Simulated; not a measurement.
TaMoW under changes of volume

One of the cells (16.472 Å³/atom); the others are scaled copies at fixed shape and fractional positions:

```
CELL_PARAMETERS angstrom
0.00000 2.28605 6.74685
1.60195 0.00000 6.74685
1.60195 2.28605 0.00000
ATOMIC_POSITIONS crystal
W 0.33609 0.33609 0.66391
Ta 0.66631 0.66631 0.33369
Mo 0.99760 0.99760 0.00240
```

The cell comes from a database or a generator and needn't be the stable form of this composition.

| Quantity | Value |
| --- | --- |
| Program | unnamed code |
| Functional | r2SCAN |
| Potentials or basis | built-in PAW |
| Cutoff | 500 eV (not typed: the program's choice for these potentials) |
| k mesh | 10 × 10 × 10 |
| Occupations | fermi-dirac, width 0.05 eV |
| Spin | no spin polarisation |

```csv
volume (Å³/atom),energy over the lowest point (meV/atom),pressure (GPa),largest force (eV/Å)
15.484,?,?,?
15.813,16.36,10.0,0.112
16.143,2.24,3.9,0.066
16.472,0.00,-1.6,0.030
16.801,8.45,-6.5,0.047
17.131,26.52,-10.9,0.092
17.460,53.27,-14.9,0.132
```

Problem. What does the run at 15.484 Å³/atom give?

Solution. Energy over the lowest point 43.64 meV/atom; pressure 16.7 GPa; largest force 0.173 eV/Å.

Worked out: A Birch-Murnaghan fit of order 3 (a polynomial in V^(-2/3)) to the other rows has its minimum at 16.37 Å³/atom with B0 = V·E''(V) = 266 GPa and B' = 4.2 at fixed shape and positions, which overstates the stiffness. It gives 43.58 meV/atom at 15.484 Å³/atom, against the run's 43.64, and -dE/dV = 16.7 GPa, against 16.7.

Energies are extrapolated to zero smearing.

Caveats: the PAW data sets come from PBE, with cores solved anew for the run's functional, which leaves a small shift of forces and pressure.

Timing: 7 timed runs behind this (r2SCAN single point; inputs of 3 atoms) needed 33 to 51 s of wall time each (median 43 s), on 2 threads of Arm Neoverse N1. Launch command: `dft run input.yaml --threads 2 --pin off --max-ram 5632MiB --backend cpu --events-out ev --progress --plain --runs-dir out`. The hosts were shared with other jobs. The program was a development build.
